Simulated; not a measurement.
# SiS₂: field gradients at two levels of theory

Cell: a COD entry, its atoms then relaxed with PBE in this cell.

```cif
data_SiS2
_symmetry_space_group_name_H-M 'I-42d'
_symmetry_Int_Tables_number 122
_cell_length_a 5.4200
_cell_length_b 5.4200
_cell_length_c 8.7180
_cell_angle_alpha 90.000
_cell_angle_beta 90.000
_cell_angle_gamma 90.000
loop_
_atom_site_label
_atom_site_type_symbol
_atom_site_symmetry_multiplicity
_atom_site_Wyckoff_symbol
_atom_site_fract_x
_atom_site_fract_y
_atom_site_fract_z
Si Si 4 a 0.0000 0.0000 0.0000
S S 8 d 0.2307 0.2500 0.1250
```

One atom of each set is listed; the run and its k-mesh use a cell of 6 atoms with edges of 5.80, 5.80, 5.80 Å.

First run. Computed with an electronic-structure code: DFT, PBE, plane waves and PAW, scalar-relativistic, 420 eV cutoff, Γ-centred 9×9×9 k-points, Fermi–Dirac smearing 0.01 eV.

```json
{"site": "Si", "V_zz (10²¹ V/m²)": "0.72", "η": "0.00"}
{"site": "S", "V_zz (10²¹ V/m²)": "-13.91", "η": "0.79"}
```

Second run. The same atoms and settings, except that the functional is r2SCAN and the cutoff is 500 eV.

**Question.** What does the second run give?

**Answer.** 

```tsv
site	V_zz	η	change of V_zz
Si	0.72	0.00	0.00
S	-13.81	0.81	+0.10
```

The largest change of V_zz is on S, from -13.91 to -13.81. In per cent, |V_zz| changes by 0 on Si, -1 on S (all sites that start above 0.5).

Run times: of two timed runs behind this (inputs of 6 atoms), the shorter took 66 s of wall time and the longer 67 s, on one thread of Arm Neoverse V1. Launch command: `dft run input.yaml --threads 1 --pin off --max-ram 3072MiB --backend cpu --events-out ev --progress --plain --runs-dir out`. The hosts were shared, so the times are rough. The program was a development build.
